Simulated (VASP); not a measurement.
Runs of VASP 6.6.1 on Ba3MgTa2O9. It takes space group P-3m1 (No. 164, trigonal). The conventional cell has a = 5.843 Å, b = 5.843 Å, c = 7.179 Å, α = 90.00°, β = 90.00°, γ = 120.00°. Around Ba (site symmetry 3m) lie 12 O at 2.92 to 2.94 Å. Around Ba (site symmetry -3m) lie 12 O at 2.91 to 2.92 Å. Mg (site symmetry -3m) is surrounded by 6 O at 2.15 Å. Ta (site symmetry 3m) is surrounded by 6 O at 1.94 to 2.11 Å. Around O (site symmetry m) lie 1 Ta at 1.94 Å and 1 Mg at 2.15 Å. O (site symmetry 2/m) has 2 Ta at 2.11 Å as nearest neighbours. The cell comes from a database or a generator and needn't be the stable form of this composition.

```tsv
task	level	cell	gap on the mesh (eV)	pressure (GPa)	largest force (eV/Å)
electric field gradients	r2SCAN	as given	(a)	-3.5	0.12
electric field gradients	revPBE	as given	3.34	(b)	0.03
electric field gradients	PBE	as given	3.31	(c)	0.01
single point	PBE	ions relaxed at fixed cell	3.33	0.0	0.13
```

Alike in all rows: potentials or basis VASP PAW PBE potentials, release 64 (Ba_sv, Mg, Ta_pv, O); no spin polarisation; k mesh 5 × 5 × 3; cutoff (eV) 520; smearing fermi-dirac 0.02 eV.

Problem. Fill in the values left out.

Solution. (a) 3.78; (b) 2.5; (c) -0.3.

Caveats: spin-orbit coupling is left out, which moves the levels of the heavy elements; an odd mesh through Γ misses points on the zone boundary, where band edges often lie; the PAW data sets were made with another functional, which shifts forces and pressure a little (some runs).

A k mesh can miss the band edges, and the runs leave out spin-orbit coupling on Ba, Ta.

Cost: 4 timed runs behind this (inputs of 15 atoms) took 6.8 to 26 min of wall time each, on one MPI rank of Intel Xeon Platinum 8375C (Ice Lake). Of these: PBE single point, 6.8 min. Launch command: `mpirun -np 1 vasp_std > vasp.out`. The hosts were shared, so the times are rough.
